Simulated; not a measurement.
# InGaN2 (P3m1) in the unnamed code: band structure with HSE06

Aim: the band structure of InGaN2 with HSE06.

Program: the unnamed code. These are calculated values, not measurements. Logs are shortened: lines on timing, memory, paths and dates and some standing lists are left out, and cuts for length are marked.

## Step 1: The structure

Symmetry: P3m1, No. 156, trigonal system. Conventional cell: a = 3.399 Å, b = 3.399 Å, c = 5.552 Å, α = 90.00°, β = 90.00°, γ = 120.00°. Around In (site symmetry 3m) lie 4 N at 2.13 to 2.20 Å. Around Ga (site symmetry 3m) lie 4 N at 1.94 to 2.05 Å. N (site symmetry 3m) has 3 Ga at 2.05 Å and 1 In at 2.20 Å as nearest neighbours. Around N (site symmetry 3m) lie 1 Ga at 1.94 Å and 3 In at 2.13 Å.

The cell comes from a database or a generator and needn't be the stable form of this composition.

## Step 2: Band structure, HSE06

The input, input:

```
crystal:
  lattice:
    - [3.3992882054, 0.0, 0.0]
    - [-1.6996441027, 2.9438699407, 0.0]
    - [0.0, 0.0, 5.551613]
  atoms:
    - { symbol: In, position: [0.0, 0.0, 0.998402] }
    - { symbol: Ga, position: [0.6666666667, 0.3333333333, 0.495356] }
    - { symbol: "N", position: [0.0, 0.0, 0.602224] }
    - { symbol: "N", position: [0.6666666667, 0.3333333333, 0.145617] }
hamiltonian:
  xc: hse06
  pseudopotentials: { kind: paw }
kpoints:
  mp_grid: { grid: [6, 6, 4] }
  band_path:
    path:
      - [[0.0, 0.0, 0.0], [0.5, 0.0, 0.0], [0.3333333333, 0.3333333333, 0.0], [0.0, 0.0, 0.0], [0.0, 0.0, 0.5], [0.5, 0.0, 0.5], [0.3333333333, 0.3333333333, 0.5], [0.0, 0.0, 0.5]]
      - [[0.5, 0.0, 0.5], [0.5, 0.0, 0.0]]
      - [[0.3333333333, 0.3333333333, 0.0], [0.3333333333, 0.3333333333, 0.5]]
    npoints: 4
scf:
  occupations: { method: fermi_dirac, width: 0.05 }
  n_extra_bands: 10
output:
  forces: true
  stress: true
  eigenvalues: true
  fatbands: false
  write_density: true
  write_potential: true
  elf: true
  volumetric_format: npy
```

Potentials or basis: unnamed-code PAW.

The program printed:

```text
Warning: output.stress: scf.convergence.dr2_threshold = 1e-7 eV (the SCF's general default) is looser than the 4e-10 eV advised for a printed stress (1e-10 eV for each atom of the cell: 4). What an SCF threshold leaves in a stress goes as its square root, and in the free energy as the threshold itself, and one threshold admits the most on a small cell: of the crystals measured, under no hybrid functional and no lock of the moments, on runs that ended without the residual-converged pass, on stresses that held no estimate of that error, the worst erred by over 100 MPa in a component at 1e-7 eV an atom and by under 5 at 1e-10. Set scf.convergence.dr2_threshold to 4e-10 eV or tighter. The threshold is an SCF's pass mark: one that does not reach it within its budget of iterations ends unconverged, or closes short of it on a stop that the run arms, and scf.convergence.dr2_threshold's page says what that costs each kind of run
Warning: output.stress: scf.exx.energy_threshold = 1e-6 eV is looser than the 4e-8 eV advised for a stress under a hybrid functional (1e-8 eV for each atom of the cell: 4). Every SCF of the exchange loop can meet its threshold on dr2 while the loop round them stops early: no threshold on dr2 bounds what that leaves in the stress. Set scf.exx.energy_threshold to 4e-8 eV or tighter. The threshold is the loop's pass mark: a loop that does not reach it within its budget of cycles ends unconverged, and scf.exx.energy_threshold's page has the law
scf.n_extra_bands = 10 over 18 filled bands (N_el = 36.0): the run solves 28 bands
GPUs: using 1 of 1 available (devices: 1).
Engine: dft, x86_64-unknown-linux-gnu
Pseudopotentials: kind: paw
Pseudopotential: In, paw, valence charge 13, recommended cutoff 420 eV (normal), In.paw
Pseudopotential: Ga, paw, valence charge 13, recommended cutoff 420 eV (normal), Ga.paw
Pseudopotential: N, paw, valence charge 5, recommended cutoff 420 eV (normal), N.paw
Functional definition: HSE06
  parameter a = 0.25
  parameter omega = 0.11/bohr
  exchange = pbe_x - a*pbe_x_sr(omega) + a*exact_x_sr(omega)
  correlation = pbe_c
device memory: the entry about to start is reckoned to put 0.7 GiB on a device that reports 59.1 GiB free (of which the cap on the GPU budget leaves the run 18.0 GiB)
GPU FFT provider: cuFFT
GPU libraries: cuBLAS 13.8.2, cuFFT 12.4.0, cuSOLVER 12.3.4
Crystal: 4 atoms, lattice volume = 55.555 Å³
Basis set: ecut = 420 eV, 1099 PW (Γ), exchange–correlation on 48×48×80 points (8 copies of the dense FFT grid, shifted against one another)
Bands: 28, of which v1, the nominal top of the filled ones, is band 18 counted from 1 (17 counted from 0)
Symmetry: 6 space group operations
Space group: P3m1 (ITA 156), of the structure as read, at distance tolerance 3.8e-5 Å
k-points: 24 of 144 (time reversal used)
Non-local potential: In, projectors of the file, l = 0: 2, l = 1: 2, l = 2: 2, l = 3: 2
Non-local potential: Ga, projectors of the file, l = 0: 2, l = 1: 2, l = 2: 3, l = 3: 1
Non-local potential: N, projectors of the file, l = 0: 2, l = 1: 2, l = 2: 1
PAW form: soft (Blöchl's): semilocal exchange-correlation on the pseudo side does not see the compensation charge
PAW frozen core: In, regenerated for the run's functional, and the local potential with it (the file was generated under x = pbe(κ = 0.804, μ = 0.2195149727645171), c = pbe(β = 0.06672455060314922))
PAW frozen core: Ga, regenerated for the run's functional, and the local potential with it (the file was generated under x = pbe(κ = 0.804, μ = 0.2195149727645171), c = pbe(β = 0.06672455060314922))
PAW frozen core: N, regenerated for the run's functional, and the local potential with it (the file was generated under x = pbe(κ = 0.804, μ = 0.2195149727645171), c = pbe(β = 0.06672455060314922))
PAW one-centre angular grid: In, 590 points (default); XC on 64 Gauss nodes
PAW one-centre angular grid: Ga, 590 points (default); XC on 64 Gauss nodes
PAW one-centre angular grid: N, 110 points (default); XC on 64 Gauss nodes
Initial density: superposition of atomic densities (neutral atoms: chi_scale 0, normalization atom), corrected by the library's trained network
Initial wavefunctions: pseudopotential atomic-orbital guess
GPU buffer pool allocated for 23040 grid points (all kernels)
GPU transforms: local potential and band sums: pruned to the plane-wave sphere, on 24×24×40
Functional: x = pbe(κ = 0.804, μ = 0.2195149727645171), c = pbe(β = 0.06672455060314922), warm-up for x = pbe(κ = 0.804, μ = 0.2195149727645171) + 0.25 (exact − pbe) at short range (hse, ω = 0.20786987370883472 Å⁻¹), c = pbe(β = 0.06672455060314922); HSE06 as pw.x's `hse` composes it (authors' and Libxc's form: `xc: wpbeh`)
SCF iter   1: F=—  HF=-10149.241183 eV  |F-HF|=—  |Δ(HF+E_count)|=         —  Δρ=2.41e-3  dr2=3.87e-3  ethr=1.77e-3  ⟨swp⟩=11.3  Hψ=3107  notcnv=1
preconditioner: auto → none  [insulator: Δε(μ)=0.231 eV  Ē_g=18.726 eV  σ=0.050 eV  W_gap=0.80  n_scr=22 (ndim 8)  ℏωp=29.9 eV  f_vac=0.013  D(μ)=0.07/eV (n_scr^D=0)]
SCF iter   2: F=—  HF=-10149.241607 eV  |F-HF|=—  |Δ(HF+E_count)|=   4.24e-4  Δρ=1.92e-3  dr2=2.52e-3  ethr=1.07e-5  ⟨swp⟩=5.2  Hψ=2060  notcnv=0  defer=5
iter 3 solved again at ethr=3.05e-7 eV; its pass at ethr=7.01e-6 eV (dr2=1.10e-4 eV) is discarded
SCF iter   3: F=—  HF=-10149.241091 eV  |F-HF|=—  |Δ(HF+E_count)|=   5.16e-4  Δρ=5.29e-4  dr2=1.10e-4  ethr=3.05e-7  ⟨swp⟩=2.8  Hψ=2307  notcnv=0
SCF iter   4: F=—  HF=-10149.241158 eV  |F-HF|=—  |Δ(HF+E_count)|=   6.77e-5  Δρ=2.72e-4  dr2=4.51e-5  ethr=3.05e-7  ⟨swp⟩=3.0  Hψ=1241  notcnv=0
SCF iter   5: F=—  HF=-10149.241174 eV  |F-HF|=—  |Δ(HF+E_count)|=   1.59e-5  Δρ=6.89e-5  dr2=1.20e-6  ethr=1.25e-7  ⟨swp⟩=2.8  Hψ=1150  notcnv=0
SCF iter   6: F=—  HF=-10149.241177 eV  |F-HF|=—  |Δ(HF+E_count)|=   3.22e-6  Δρ=1.84e-5  dr2=1.87e-7  ethr=3.35e-9  ⟨swp⟩=4.0  Hψ=1701  notcnv=0
SCF iter   7: F=—  HF=-10149.241178 eV  |F-HF|=—  |Δ(HF+E_count)|=   1.39e-7  Δρ=6.11e-6  dr2=4.21e-8  ethr=5.20e-10  ⟨swp⟩=3.3  Hψ=1496  notcnv=0  defer=1
SCF iter   8: F=—  HF=-10149.241178 eV  |F-HF|=—  |Δ(HF+E_count)|=   9.16e-9  Δρ=2.48e-6  dr2=1.50e-9  ethr=1.17e-10  ⟨swp⟩=3.1  Hψ=1340  notcnv=0  defer=1
SCF iter   9: F=-10149.241178 eV  HF=-10149.241178 eV  |F-HF|=2.35e-10  |Δ(HF+E_count)|=   1.23e-9  Δρ=1.00e-6  dr2=4.73e-10  ethr=4.17e-12  ⟨swp⟩=4.1  Hψ=1625  notcnv=0  defer=1
SCF 1 converged in 9 iterations: F = -10149.241178 eV  dr2 = 4.73e-10
device memory: the entry about to start is reckoned to put 1.3 GiB on a device that reports 58.7 GiB free (of which the cap on the GPU budget leaves the run 18.0 GiB)
GPU FFT provider: cuFFT
GPU libraries: cuBLAS 13.8.2, cuFFT 12.4.0, cuSOLVER 12.3.4
Initial density: handed on by an earlier stage of this run
Initial wavefunctions: those handed on with the density
GPU buffer pool allocated for 23040 grid points (all kernels)
GPU transforms: local potential and band sums: pruned to the plane-wave sphere, on 24×24×40
Functional: x = pbe(κ = 0.804, μ = 0.2195149727645171) + 0.25 (exact − pbe) at short range (hse, ω = 0.20786987370883472 Å⁻¹), c = pbe(β = 0.06672455060314922); HSE06 as pw.x's `hse` composes it (authors' and Libxc's form: `xc: wpbeh`)
Exchange kernel: α = 0.2500, screened, ω = 0.2079 Å⁻¹, Wigner–Seitz truncation, v(0) = 1045.5527 eV·Å³, q-mesh 6×6×4, nearest image of the exchange supercell L = 20.40 Å, pair-density grid 20×20×27, without the augmentation charges, whose exchange is taken in its separable form by FFT convolution over the k-point mesh (sized by the pseudopotential files, 20×20×40 at the most), smooth part of the exact exchange by density-matrix convolution in up to 3.94 GiB of GPU memory as planned if the GPU has room (build and FFT work areas not counted)
Frozen-core exchange: fock
iter 1 solved again at ethr=9.89e-5 eV; its pass at ethr=1.00e-1 eV (dr2=3.56e-2 eV) is discarded
SCF iter   1: F=—  HF=-10153.468933 eV  |F-HF|=—  |Δ(HF+E_count)|=         —  Δρ=1.35e-2  dr2=4.71e-2  ethr=9.89e-5  ⟨swp⟩=4.6  Hψ=3713  notcnv=0
preconditioner: auto → none  [insulator: Δε(μ)=1.203 eV  Ē_g=21.540 eV  σ=0.050 eV  W_gap=1.00  n_scr=22 (ndim 8)  ℏωp=29.9 eV  f_vac=0.012  D(μ)=0.00/eV (n_scr^D=0)]
SCF iter   2: F=—  HF=-10153.450435 eV  |F-HF|=—  |Δ(HF+E_count)|=   1.85e-2  Δρ=4.10e-3  dr2=6.80e-3  ethr=9.89e-5  ⟨swp⟩=4.0  Hψ=1775  notcnv=0
SCF iter   3: F=—  HF=-10153.466019 eV  |F-HF|=—  |Δ(HF+E_count)|=   1.56e-2  Δρ=3.41e-3  dr2=3.34e-3  ethr=1.32e-5  ⟨swp⟩=4.2  Hψ=1973  notcnv=0
SCF iter   4: F=—  HF=-10153.465302 eV  |F-HF|=—  |Δ(HF+E_count)|=   7.17e-4  Δρ=1.13e-3  dr2=3.25e-4  ethr=8.74e-6  ⟨swp⟩=2.1  Hψ=1108  notcnv=0
SCF iter   5: F=—  HF=-10153.465576 eV  |F-HF|=—  |Δ(HF+E_count)|=   2.74e-4  Δρ=6.07e-4  dr2=2.49e-4  ethr=8.21e-7  ⟨swp⟩=3.1  Hψ=1244  notcnv=0  defer=1
SCF iter   6: F=—  HF=-10153.465531 eV  |F-HF|=—  |Δ(HF+E_count)|=   4.51e-5  Δρ=2.95e-4  dr2=7.20e-5  ethr=6.75e-7  ⟨swp⟩=3.0  Hψ=1206  notcnv=0
SCF iter   7: F=-10153.465512 eV  HF=-10153.465515 eV  |F-HF|=3.31e-6  |Δ(HF+E_count)|=   1.56e-5  Δρ=7.13e-5  dr2=5.35e-6  ethr=1.84e-7  ⟨swp⟩=2.6  Hψ=1139  notcnv=0
SCF 2 stopped early in 7 iterations: F = -10153.465512 eV  dr2 = 5.35e-6
  Residual-converged pass: ⟨swp⟩=4.0  Hψ=1965  notcnv=0  max |occ|·‖R‖ = 5.1e-6 eV (tolerance 6.7e-6 eV)  dr2=5.53e-6  dr2_onsite=2.42e-7  max |Δocc| = 4.0e-11
hybrid outer 1: dexx = +1.804e-2 eV, tail = 4.74e-5 eV
GPU FFT provider: cuFFT
GPU libraries: cuBLAS 13.8.2, cuFFT 12.4.0, cuSOLVER 12.3.4
GPU buffer pool allocated for 23040 grid points (all kernels)
GPU transforms: local potential and band sums: pruned to the plane-wave sphere, on 24×24×40
Exchange kernel: α = 0.2500, screened, ω = 0.2079 Å⁻¹, Wigner–Seitz truncation, v(0) = 1045.5527 eV·Å³, q-mesh 6×6×4, nearest image of the exchange supercell L = 20.40 Å, pair-density grid 20×20×27, without the augmentation charges, whose exchange is taken in its separable form by FFT convolution over the k-point mesh (sized by the pseudopotential files, 20×20×40 at the most), smooth part of the exact exchange by density-matrix convolution in up to 3.94 GiB of GPU memory as planned if the GPU has room (build and FFT work areas not counted)
Frozen-core exchange: fock
SCF iter   1: F=—  HF=-10153.465054 eV  |F-HF|=—  |Δ(HF+E_count)|=         —  Δρ=6.58e-5  dr2=1.97e-6  ethr=6.58e-7  ⟨swp⟩=5.1  Hψ=1697  notcnv=0
preconditioner: auto → none  [insulator: Δε(μ)=1.262 eV  Ē_g=21.440 eV  σ=0.050 eV  W_gap=1.00  n_scr=22 (ndim 8)  ℏωp=29.9 eV  f_vac=0.015  D(μ)=0.00/eV (n_scr^D=0)]
SCF iter   2: F=—  HF=-10153.465054 eV  |F-HF|=—  |Δ(HF+E_count)|=   4.21e-8  Δρ=1.63e-5  dr2=2.11e-7  ethr=4.88e-9  ⟨swp⟩=4.0  Hψ=1609  notcnv=0
SCF iter   3: F=—  HF=-10153.465054 eV  |F-HF|=—  |Δ(HF+E_count)|=   7.25e-7  Δρ=1.65e-5  dr2=1.77e-7  ethr=1.66e-10  ⟨swp⟩=4.7  Hψ=2405  notcnv=0  defer=1
SCF iter   4: F=—  HF=-10153.465054 eV  |F-HF|=—  |Δ(HF+E_count)|=   3.66e-8  Δρ=2.94e-6  dr2=3.31e-9  ethr=1.66e-10  ⟨swp⟩=3.1  Hψ=1269  notcnv=0
SCF iter   5: F=—  HF=-10153.465054 eV  |F-HF|=—  |Δ(HF+E_count)|=   7.75e-9  Δρ=1.53e-6  dr2=1.05e-9  ethr=6.70e-12  ⟨swp⟩=4.5  Hψ=1694  notcnv=0  defer=1
SCF iter   6: F=-10153.465054 eV  HF=-10153.465054 eV  |F-HF|=1.46e-11  |Δ(HF+E_count)|=  1.98e-10  Δρ=3.27e-7  dr2=5.13e-11  ethr=2.71e-12  ⟨swp⟩=3.1  Hψ=1168  notcnv=0  defer=1
SCF 3 converged in 6 iterations: F = -10153.465054 eV  dr2 = 5.13e-11
  Residual-converged pass: ⟨swp⟩=3.0  Hψ=1531  notcnv=0  max |occ|·‖R‖ = 2.4e-7 eV (tolerance 2.7e-7 eV)  dr2=5.24e-11  dr2_onsite=6.31e-12  max |Δocc| = 8.9e-16
hybrid outer 2: dexx = +6.882e-7 eV, tail = 1.38e-8 eV, Δε = 2.53e-3 eV (about 5.02e-5 eV left of the loop's levels), ΔF = 2.36e-3 eV/Å (tail 4.80e-4)
device memory: the entry about to start is reckoned to put 0.5 GiB on a device that reports 49.5 GiB free (of which the cap on the GPU budget leaves the run 18.0 GiB)
NSCF: frozen V_eff on 39 k-points, pencils in batches of 32, up to order 124
hybrid SCF converged: 2 outer / 13 inner (+9 warm-up), last move |dexx| = 6.88e-7 eV, tail = 1.38e-8 eV
Stability not checked: this state was not tested for a lower state beside it, because the functional holds exact exchange (a hybrid, or Hartree-Fock), whose exchange loop this test does not read (fock_operator; see scf.lower_state_search)
Free energy (F): -10153.465054 eV
Frozen-core exchange: fock
Harris-Foulkes:  -10153.465054 eV  (|F-HF|=1.46e-11)
Internal energy: -10153.465054 eV  (E = F + TS)
E sigma→0 (E₀):  -10153.465054 eV
Entropy (-TS):   -0.000000 eV (-0.000 meV/atom)
Fermi energy:    9.147706 eV
--- Per-component energies (eV) ---
  E_band       = -95.515469
  E_kinetic    = 617.717583
  E_local      = -3307.945404  (includes V_loc(G=0)·N_el)
  E_nonlocal   = 889.153065
  E_hartree    = 1430.089274
  E_xc         = -321.024617
  E_vxc        = -245.198408  (∫ρ·V_xc dr)
  E_exx        = -107.476656  (= α·E_x^exact, valence–valence)
  E_paw        = -6386.644995  (= ΣΔE_a)
  E_vpaw       = -694.467677  (= ΣTr[D̂ρ^β])
  E_aug_tail   = 0.000091  (compensation charges beyond the density's cutoff)
  E_ewald      = -2967.912576
  E_core_change = 0.579181  (= ΣΔE_core)
  E_smearing   = -0.000000  (= −TS)
  E_closure    = -0.000001  (closes the sum)
  Σ components = -10153.465054   (vs F -10153.465054, Δ=-1.82e-12)
--- Forces (eV/Å), atoms counted from 1 ---
  atom   1  In     0.00000000     0.00000000     0.10616434
  atom   2  Ga     0.00000000    -0.00000000    -0.04664578
  atom   3  N      0.00000000     0.00000000     0.12265508
  atom   4  N     -0.00000000     0.00000000    -0.18213634
  max |Σ_I F_I| component: 3.73e-5 eV/Å
--- Stress (GPa, compression-positive) ---
       -5.694274       0.000000      -0.000000
        0.000000      -5.694274       0.000000
       -0.000000       0.000000      -5.731637
  P = ⅓ Tr σ = -5.7067 GPa (-57.067 kbar)
--- Band table (eV; the first three rows and the last of 24) ---
  k-point 0: bands = ["-8.2580", "-8.0639", "-7.4934", "-7.4934", "-7.3406", "-7.3406", "-6.9582", "-6.3186", "-6.3186", "-5.9258", "-5.9258", "-4.6450", "1.6709", "7.2698", "7.2698", "8.2242", "8.4947", "8.4947", "9.7570", "12.9237", "17.4043", "18.8776", "18.8776", "20.2708", "21.0929", "21.0929", "22.8750", "24.3429"]
  k-point 1: bands = ["-8.2384", "-8.0204", "-7.4937", "-7.4937", "-7.3412", "-7.3412", "-6.7960", "-6.3176", "-6.3176", "-5.9269", "-5.9269", "-5.1403", "2.5493", "6.6964", "7.3837", "7.3837", "8.3684", "8.3684", "11.0795", "12.9309", "16.9099", "18.8924", "18.8924", "19.1884", "20.6765", "20.6765", "23.4035", "25.0039"]
  k-point 2: bands = ["-8.2175", "-7.9847", "-7.4939", "-7.4939", "-7.3418", "-7.3418", "-6.4401", "-6.3164", "-6.3164", "-5.9279", "-5.9279", "-5.7854", "4.2351", "4.7945", "7.5391", "7.5391", "8.2017", "8.2017", "12.1557", "12.7967", "16.3168", "18.4829", "18.9418", "18.9418", "20.2873", "20.2873", "24.2518", "24.7237"]
  k-point 23: bands = ["-8.2530", "-8.1364", "-7.4271", "-7.3743", "-7.3458", "-7.1816", "-6.3039", "-6.1818", "-6.0229", "-5.9825", "-4.7000", "-3.7270", "2.2200", "2.9167", "4.3654", "4.8588", "6.6609", "7.2498", "15.0671", "15.1020", "15.5619", "16.8944", "17.1354", "18.5800", "21.5065", "22.2661", "23.2437", "23.5241"]
```

It took 91 s on 1 × NVIDIA H100 80GB HBM3 with 2 threads of AMD EPYC 7R13 (Zen 3), shared host; peak memory 3 GiB.

What came out:

```yaml
Free_energy: -10153.4651 eV
Pressure: -5.7 GPa
Largest_force: 0.182 eV/Å
Band_gap_on_the_k_mesh: 1.26 eV, direct
Band_gap_along_the_path: 1.26 eV, direct
```

Forces on the atoms (eV/Å):
```
In   0.000  0.000  0.106
Ga   0.000  0.000 -0.047
N    0.000  0.000  0.123
N    0.000  0.000 -0.182
```

Levels at the corners of the path, in eV from the valence-band top:
```
point  band 14  band 15  band 16  band 17  band 18  band 19  band 20  band 21  band 22  band 23
    Γ    -1.22    -1.22    -0.27     0.00     0.00     1.26     4.43     8.91    10.38    10.38
    M    -5.06    -4.02    -2.75    -2.15    -0.94     5.18     6.06     6.28     9.00    10.49
    K    -4.97    -4.80    -2.99    -2.75    -2.47     5.75     7.60     7.65     8.83     9.91
    Γ    -1.22    -1.22    -0.27     0.00     0.00     1.26     4.43     8.91    10.38    10.38
    A    -3.70    -0.96    -0.96    -0.29    -0.29     3.66     4.30     7.82     9.99    10.45
    L    -5.99    -2.23    -2.22    -1.63    -1.58     4.44     4.90     7.65     9.16     9.64
    H    -5.58    -4.13    -3.64    -1.83    -1.24     6.57     6.61     7.07     8.40     8.64
    A    -3.70    -0.96    -0.96    -0.29    -0.29     3.66     4.30     7.82     9.99    10.45
    L    -5.99    -2.23    -2.22    -1.63    -1.58     4.44     4.90     7.65     9.16     9.64
    M    -5.06    -4.02    -2.75    -2.15    -0.94     5.18     6.06     6.28     9.00    10.49
    K    -4.97    -4.80    -2.99    -2.75    -2.47     5.75     7.60     7.65     8.83     9.91
    H    -5.58    -4.13    -3.64    -1.83    -1.24     6.57     6.61     7.07     8.40     8.64
```

Caveat: the pressure holds a Pulay correction of +0.3 GPa for the finite cutoff; spin-orbit coupling is left out, which moves the levels of the heavy elements; the PAW data sets come from PBE, with cores solved anew for the run's functional, which leaves a small shift of forces and pressure; the thresholds are loose for stress.
